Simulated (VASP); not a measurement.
# TaS2 (P1) in VASP: reference runs

Reference runs on TaS2: the cell as given.

Program: VASP 6.6.1. These are calculated values, not measurements. Logs are shortened: lines on timing, memory, paths and dates and some standing lists are left out, and cuts for length are marked.

## 1. The cell of the first run

The typed cell holds 3 atoms: a = 6.615 Å, b = 6.615 Å, c = 6.615 Å, α = 29.22°, β = 29.22°, γ = 29.22°.

The cell comes from a database or a generator and needn't be the stable form of this composition.

## 2. Single point, PBE (atom 1 moved 0.06 Å)

INCAR

```
SYSTEM = TaS2
PREC     = Accurate       ! precision mode
ENCUT    = 520            ! plane-wave cutoff, eV
EDIFF    = 1E-7           ! SCF threshold, eV
ISMEAR   = -1             ! smearing method
SIGMA    = 0.05           ! smearing width, eV
LREAL    = .False.        ! projectors in reciprocal space
LASPH    = .True.         ! aspherical terms in the spheres
NELM     = 100            ! most SCF steps
ALGO     = Normal         ! electronic algorithm
ISIF     = 2              ! what is computed and relaxed
LWAVE    = .False.        ! write WAVECAR
LCHARG   = .False.        ! write CHGCAR
GGA      = PE             ! functional
NBANDS   = 18             ! bands
```

KPOINTS

```
regular mesh
0
Gamma
  9 9 9
  0 0 0
```

POSCAR

```
TaS2
1.0
    1.6688130200      0.9634896400      6.3284135800
   -1.6688130200      0.9634896400      6.3284135800
    0.0000000000     -1.9269792900      6.3284135800
Ta S
1 2
Direct
    0.8386917800      0.8366420200      0.8207824100
    0.4154745400      0.4164994200      0.4244292200
    0.5788336900      0.5798585700      0.5877883700
```

Potentials or basis: VASP PAW PBE potentials, release 64 (Ta_pv, S).

Launch:

```sh
> cat potpaw_PBE.64/Ta_pv/POTCAR potpaw_PBE.64/S/POTCAR > POTCAR
> mpirun -np 1 vasp_std > vasp.out
```

OUTCAR:

```text
SYSTEM = TaS2
   PREC = Accurate
   ENCUT = 520
   EDIFF = 1E-7
   ISMEAR = -1
   LREAL = .False.
   LASPH = .True.
   NELM = 100
   ISIF = 2
   GGA = PE

 ion  position               nearest neighbor table
   1  0.839  0.837  0.821-   2 2.43   2 2.44   3 2.47   3 2.48   2 2.49   3 2.53
   2  0.415  0.416  0.424-   1 2.43   1 2.44   1 2.49
   3  0.579  0.580  0.588-   1 2.47   1 2.48   1 2.53

  LATTYP: Found a trigonal (rhomboedric) cell.
 ALAT       =     6.6152904412
 COS(alpha) =     0.8727237064

  Lattice vectors:

 A1 = (   1.6688130200,   0.9634896400,   6.3284135800)
 A2 = (  -1.6688130200,   0.9634896400,   6.3284135800)
 A3 = (   0.0000000000,  -1.9269792900,   6.3284135800)

Analysis of symmetry for initial positions (statically):
=====================================================================
 Subroutine PRICEL returns:
 Original cell was already a primitive cell.

 Routine SETGRP: Setting up the symmetry group for a
 trigonal (rhombohedral) supercell.

 Subroutine GETGRP returns: Found  1 space group operations
 (whereof  1 operations were pure point group operations)
 out of a pool of 12 trial point group operations.

The static configuration has the point symmetry C_1 .

Analysis of symmetry for dynamics (positions and initial velocities):
=====================================================================
 Subroutine PRICEL returns:
 Original cell was already a primitive cell.

 Routine SETGRP: Setting up the symmetry group for a
 trigonal (rhombohedral) supercell.

 Subroutine GETGRP returns: Found  1 space group operations
 (whereof  1 operations were pure point group operations)
 out of a pool of 12 trial point group operations.

The dynamic configuration has the point symmetry C_1 .

 Subroutine INISYM returns: Found  1 space group operations
 (whereof  1 operations are pure point group operations),
 and found     1 'primitive' translations

----------------------------------------------------------------------------------------

                                     Primitive cell

  volume of cell :      61.0521

  direct lattice vectors                    reciprocal lattice vectors
     1.668813020  0.963489640  6.328413580     0.299614153  0.172982313  0.052672495
    -1.668813020  0.963489640  6.328413580    -0.299614153  0.172982313  0.052672495
     0.000000000 -1.926979290  6.328413580     0.000000000 -0.345964625  0.052672495

  length of vectors
     6.615290441  6.615290441  6.615290441     0.349951301  0.349951301  0.349951302

  position of ions in fractional coordinates (direct lattice)
     0.838691780  0.836642020  0.820782410
     0.415474540  0.416499420  0.424429220
     0.578833690  0.579858570  0.587788370

  ion indices of the primitive-cell ions
   primitive index   ion index
                 1           1
                 2           2
                 3           3

----------------------------------------------------------------------------------------

 KPOINTS: regular mesh

Automatic generation of k-mesh.
 Grid dimensions read from file:
 generate k-points for:    9    9    9

 Generating k-lattice:

  Cartesian coordinates                     Fractional coordinates (reciprocal lattice)
     0.033290461  0.019220257  0.005852499     0.111111111 -0.000000000 -0.000000000
    -0.033290461  0.019220257  0.005852499    -0.000000000  0.111111111 -0.000000000
     0.000000000 -0.038440514  0.005852499     0.000000000  0.000000000  0.111111111

  Length of vectors
     0.038883478  0.038883478  0.038883478

  Shift w.r.t. Gamma in fractional coordinates (k-lattice)
     0.000000000  0.000000000  0.000000000

 Subroutine IBZKPT returns following result:
 ===========================================

 Found    365 irreducible k-points:

 Following reciprocal coordinates:
            Coordinates               Weight
  0.000000  0.000000  0.000000      1.000000
  0.111111  0.000000  0.000000      2.000000
  0.000000  0.111111  0.000000      2.000000
 -0.000000 -0.000000  0.111111      2.000000
  0.222222 -0.000000  0.000000      2.000000
 -0.000000  0.222222  0.000000      2.000000
[... 16 lines left out ...]
  0.333333  0.111111  0.000000      2.000000
 -0.333333 -0.000000 -0.111111      2.000000
 [... further k-points ...]
   k-points           NKPTS =    365   k-points in BZ     NKDIM =    365   number of bands    NBANDS=     18
   number of dos      NEDOS =    301   number of ions     NIONS =      3
   total plane-waves  NPLWV = 125000
   dimension x,y,z NGX =    50 NGY =   50 NGZ =   50
   dimension x,y,z NGXF=   100 NGYF=  100 NGZF=  100
   ions per type =               1   2
   NGX,Y,Z   is equivalent  to a cutoff of  12.57, 12.57, 12.57 a.u.
   NGXF,Y,Z  is equivalent  to a cutoff of  25.13, 25.13, 25.13 a.u.
 SYSTEM =  TaS2
   PREC   = accura    normal or accurate (medium, high low for compatibility)
   ISTART =      0    job   : 0-new  1-cont  2-samecut
   ICHARG =      2    charge: 1-file 2-atom 10-const
   ISPIN  =      1    spin polarized calculation?
   LNONCOLLINEAR =      F non collinear calculations
   LSORBIT =      F    spin-orbit coupling
   LASPH  =      T    aspherical Exc in radial PAW
   ENCUT  =  520.0 eV  38.22 Ry    6.18 a.u.  12.30 12.30 12.30*2*pi/ulx,y,z
   NELM   =    100;   NELMIN=  2; NELMDL= -5     # of ELM steps
   EDIFF  = 0.1E-06   stopping-criterion for ELM
   LREAL  =      F    real-space projection
   EDIFFG = 0.1E-05   stopping-criterion for IOM
   NSW    =      0    number of steps for IOM
   IBRION =     -1    ionic relax: 0-MD 1-quasi-New 2-CG
   NFREE  =      0    steps in history (QN), initial steepest desc. (CG)
   ISIF   =      2    stress and relaxation
   ISYM   =      2    0-nonsym 1-usesym 2-fastsym
   POTIM  = 0.5000    time-step for ionic-motion
   TEBEG  =    0.0;   TEEND  =   0.0 temperature during run
   PSTRESS=    0.0 pullay stress
   NELECT =      23.0000    total number of electrons
   NUPDOWN=      -1.0000    fix difference up-down
   EMIN   =  10.00;   EMAX   =-10.00  energy-range for DOS
   EFERMI =   0.00;   METHOD = LEGACY
   ISMEAR =    -1;   SIGMA  =   0.05  broadening in eV -4-tet -1-fermi 0-gaus
   EFERMI_NEDOS =   21; number of points for ismear=-14 and -15
   IALGO  =     38    algorithm
   IMIX   =      4    mixing-type and parameters
     AMIX     =   0.40;   BMIX     =  1.00
     AMIX_MAG =   1.60;   BMIX_MAG =  1.00
  volume/ion in A,a.u.               =      20.35       137.33
  Fermi-wavevector in a.u.,A,eV,Ry     =   1.182362  2.234340 19.020674  1.397980
  Thomas-Fermi vector in A             =   2.318618
   LORBIT       =      0    0 simple, 1 ext, 2 COOP (PROOUT), +10 PAW based schemes
   GGA     = PE    functional components
   LHFCALC =     F    Hartree Fock is set to
   AEXX    =    0.0000 exact exchange contribution
   IVDW    =     0    specifies the selected vdW correction
   LEPSILON=     F    determine dielectric tensor
   LRPA    =     F    only Hartree local field effects (RPA)
 non-spin polarized calculation
  energy-cutoff  :      520.00
  volume of cell :       61.05
 maximum number of plane-waves:      1667
 NGX is ok and might be reduce to    50
   NGX = 25   NGY = 25   NGZ = 25

 number of electron      23.0000001 magnetization

 Free energy of the ion-electron system (eV)
  ---------------------------------------------------
  ext. energy  EPLUGINS =         0.00000000
  ---------------------------------------------------
  free energy    TOTEN  =       -23.19242577 eV

  energy without entropy =      -23.17389462  energy(sigma->0) =      -23.18316020

 E-fermi :   4.1834     XC(G=0): -10.1241

 val. band max:        4.1819217331   @ k =  -0.3333  -0.4444  -0.1111
 cond. band min:       4.1852496732   @ k =  -0.1111  -0.3333   0.1111
 fundamental gap:      0.0033279401
 Fermi energy:         4.1834349292

 k-point     1 :       0.0000    0.0000    0.0000
  band No.  band energies     occupation
      1     -30.3590      2.00000
      2     -30.2599      2.00000
      3     -30.2374      2.00000
      4      -9.9658      2.00000
      5      -8.1444      2.00000
      6      -1.8326      2.00000
[... 10 lines left out ...]
     17       8.8471      0.00000
     18      12.1619      0.00000

 k-point     2 :       0.1111    0.0000    0.0000
  band No.  band energies     occupation
      1     -30.3524      2.00000
      2     -30.2932      2.00000
      3     -30.2478      2.00000
      4      -9.7914      2.00000
      5      -8.1083      2.00000
      6      -1.6132      2.00000
[... 10 lines left out ...]
     17       9.6442      0.00000
     18      12.9116      0.00000

 k-point     3 :       0.0000    0.1111    0.0000
  band No.  band energies     occupation
      1     -30.3524      2.00000
      2     -30.2912      2.00000
      3     -30.2497      2.00000
      4      -9.7919      2.00000
      5      -8.1076      2.00000
      6      -1.6139      2.00000
[... 10 lines left out ...]
     17       9.6486      0.00000
     18      12.9027      0.00000

 k-point     4 :      -0.0000   -0.0000    0.1111
  band No.  band energies     occupation
      1     -30.3526      2.00000
      2     -30.2731      2.00000
      3     -30.2672      2.00000
      4      -9.7965      2.00000
      5      -8.1012      2.00000
      6      -1.6203      2.00000
[... 10 lines left out ...]
     17       9.6617      0.00000
     18      12.8377      0.00000

 k-point     5 :       0.2222   -0.0000    0.0000
  band No.  band energies     occupation
      1     -30.3813      2.00000
      2     -30.3352      2.00000
      3     -30.2694      2.00000
      4      -9.3209      2.00000
      5      -8.0107      2.00000
      6      -1.0742      2.00000
[... 10 lines left out ...]
     17      11.0532      0.00000
     18      12.9270      0.00000

 k-point     6 :      -0.0000    0.2222    0.0000
  band No.  band energies     occupation
      1     -30.3785      2.00000
      2     -30.3353      2.00000
      3     -30.2719      2.00000
      4      -9.3230      2.00000
      5      -8.0078      2.00000
      6      -1.0774      2.00000
[... 10 lines left out ...]
     17      11.0570      0.00000
     18      12.9233      0.00000

 k-point     7 :       0.0000    0.0000    0.2222
  band No.  band energies     occupation
      1     -30.3604      2.00000
      2     -30.3358      2.00000
      3     -30.2881      2.00000
      4      -9.3414      2.00000
      5      -7.9835      2.00000
      6      -1.1053      2.00000
[... 10 lines left out ...]
     17      11.0764      0.00000
     18      12.8902      0.00000

 k-point     8 :       0.3333    0.0000   -0.0000
  band No.  band energies     occupation
      1     -30.4803      2.00000
      2     -30.3159      2.00000
      3     -30.2928      2.00000
      4      -8.7189      2.00000
      5      -7.8852      2.00000
      6      -1.0577      2.00000
[... 10 lines left out ...]
     17      10.9053      0.00000
     18      12.1501      0.00000
[... 229 lines left out ...]
     17      10.8565      0.00000
     18      13.3766      0.00000

 k-point    20 :      -0.1111   -0.2222    0.0000
  band No.  band energies     occupation
      1     -30.3417      2.00000
      2     -30.3356      2.00000
      3     -30.2799      2.00000
      4      -9.4691      2.00000
      5      -8.0437      2.00000
      6      -1.1864      2.00000
[... 10 lines left out ...]
     17      10.8848      0.00000
     18      13.2548      0.00000

 k-point    21 :       0.1111    0.0000    0.2222
  band No.  band energies     occupation
      1     -30.3417      2.00000
      2     -30.3356      2.00000
      3     -30.2799      2.00000
      4      -9.4691      2.00000
      5      -8.0438      2.00000
      6      -1.1865      2.00000
[... 10 lines left out ...]
     17      10.8868      0.00000
     18      13.2250      0.00000

 k-point    22 :      -0.0000   -0.1111   -0.2222
  band No.  band energies     occupation
      1     -30.3427      2.00000
      2     -30.3383      2.00000
      3     -30.2764      2.00000
      4      -9.4677      2.00000
      5      -8.0459      2.00000
      6      -1.1849      2.00000
[... 10 lines left out ...]
     17      10.8825      0.00000
     18      13.2386      0.00000

 k-point    23 :       0.3333    0.1111    0.0000
  band No.  band energies     occupation
      1     -30.4314      2.00000
      2     -30.3227      2.00000
      3     -30.3010      2.00000
      4      -8.9254      2.00000
      5      -7.9290      2.00000
      6      -0.7460      2.00000
[... 10 lines left out ...]
     17      11.6945      0.00000
     18      12.6154      0.00000

 k-point    24 :      -0.3333   -0.0000   -0.1111
  band No.  band energies     occupation
      1     -30.4423      2.00000
      2     -30.3221      2.00000
      3     -30.2918      2.00000
      4      -8.9106      2.00000
      5      -7.9501      2.00000
      6      -0.7393      2.00000
[... 10 lines left out ...]
     17      11.7047      0.00000
     18      12.6150      0.00000

 [... further k-points ...]
[... 5 lines left out ...]
  --------------------------------------------------------------------------------------
  -------------------------------------------------------------------------------------
  Total        0.6737170      0.1102764      1.0196272      0.0200237     -0.0319806     -0.0041953
  in kB       17.6802029      2.8939580     26.7578464      0.5254785     -0.8392608     -0.1100966
  external PRESSURE =      15.7773358 kB  Pullay stress =       0.0000000 kB

 VOLUME and BASIS-vectors are now :
 -----------------------------------------------------------------------------
  energy-cutoff  :      520.00
  volume of cell :       61.05
      direct lattice vectors                 reciprocal lattice vectors
     1.668813020  0.963489640  6.328413580     0.299614153  0.172982313  0.052672495
    -1.668813020  0.963489640  6.328413580    -0.299614153  0.172982313  0.052672495
     0.000000000 -1.926979290  6.328413580     0.000000000 -0.345964625  0.052672495

 POSITION                                       TOTAL-FORCE (eV/Angst)
 -----------------------------------------------------------------------------------
      0.00342      0.03254     15.79646        -0.069363     -0.700559      0.744035
     -0.00171     -0.01627      7.95104         0.036956      0.368964     -0.583451
     -0.00171     -0.01627     11.05245         0.032408      0.331595     -0.160584
 -----------------------------------------------------------------------------------
    total drift:                                0.000001      0.000010     -0.000115

  FREE ENERGIE OF THE ION-ELECTRON SYSTEM (eV)
  ---------------------------------------------------
  free  energy   TOTEN  =       -23.1924257735 eV

  energy  without entropy=      -23.1738946169  energy(sigma->0) =      -23.18316020
```

It took 14 min on 1 thread of Intel Xeon Platinum 8488C (Sapphire Rapids), shared host; peak memory 0.61 GiB.

What came out:

```
Free energy            : -23.1924 eV
Pressure               : 1.6 GPa
Largest force          : 1.024 eV/Å
Band gap on the k mesh : none (metal or under the smearing width)
```

Forces in eV/Å, atoms in the order of the input:
```
Ta  -0.069 -0.701  0.744
S    0.037  0.369 -0.583
S    0.032  0.332 -0.161
```

Levels at points of the mesh, in eV from the Fermi level:
```tsv
k point	band 9	band 10	band 11	band 12	band 13	band 14	band 15	band 16
(0.00, 0.00, 0.00)	-1.56	-1.16	-0.53	0.75	2.96	3.27	3.48	3.49
```

Caveat: forces of over 1 eV/Å show positions far from the minimum, so gaps and moduli don't describe the material at rest.
